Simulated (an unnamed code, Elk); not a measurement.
**Spin–orbit splittings in ZnNi**

```
CELL_PARAMETERS angstrom
2.69658 0.00000 0.00000
0.00000 2.69658 0.00000
0.00000 0.00000 3.18195
ATOMIC_POSITIONS crystal
Zn 0.50000 0.50000 0.50000
Ni 0.00000 0.00000 0.00000
```

Atom numbers follow the list: Zn1, Ni2.

The cell is the one relaxed in the Materials Project (mp-429), not relaxed further here; entries there can be hypothetical.

Spin polarisation is left out, and whether a magnetic state lies lower isn't shown here.

Methods: DFT, PBE, all-electron APW+lo, Dirac cores, scalar-relativistic bands (Elk 11.2.3 with local patches); DFT, PBE, all-electron APW+lo, Dirac cores, scalar-relativistic bands with second-variational spin-orbit coupling (Elk 11.2.3 with local patches).

The runs use a Γ-centred 12×12×10 k mesh, Fermi–Dirac smearing of 0.0816 eV, R·Kmax = 8 on the mean sphere radius, lmax = 10, no spin polarisation; the unnamed code's LAPW agrees with Elk's plain run of this crystal in finding no gap (where the two part, Elk's levels and gaps are left out).

Levels between -8 and 5 eV, each run counted from its own valence-band top where it has a gap, else its Fermi level. Scalar levels are listed once for both spins; with the coupling every spinor state is counted. Levels near the edges of the range can cross them.

(1) At Γ (0.000, 0.000, 0.000) the scalar-relativistic levels are -7.78, -7.70, -6.86 (×2), -6.67, -2.43, -2.23, -0.95 (×2), -0.73, 3.68. What are they with spin–orbit coupling?

(2) At A (0.500, 0.500, 0.500) the scalar-relativistic levels are -7.71, -7.46 (×2), -6.56, -6.34, -3.46, -3.24 (×2), -0.80, -0.31. What are they with spin–orbit coupling?

(3) At X (0.000, 0.500, 0.000) the scalar-relativistic levels are -7.68, -7.30, -7.25, -6.98, -6.73, -5.50, -4.10, -2.34, -2.31, -1.50, -1.03, 0.35. What are they with spin–orbit coupling?

## Answers

(1) -7.81 (×2), -7.73 (×2), -6.91 (×2), -6.83 (×2), -6.61 (×2), -2.44 (×2), -2.24 (×2), -1.00 (×2), -0.92 (×2), -0.71 (×2), 3.67 (×2).

(2) -7.76 (×2), -7.56 (×2), -7.39 (×2), -6.54 (×2), -6.33 (×2), -3.47 (×2), -3.27 (×2), -3.24 (×2), -0.80 (×2), -0.32 (×2).

(3) -7.72 (×2), -7.41 (×2), -7.18 (×2), -6.96 (×2), -6.68 (×2), -5.50 (×2), -4.10 (×2), -2.37 (×2), -2.30 (×2), -1.51 (×2), -1.03 (×2), 0.35 (×2).

Wall-clock times with 2 atoms in the input: unnamed code, 20 s, on one thread (processor not recorded). The unnamed code was a development build.
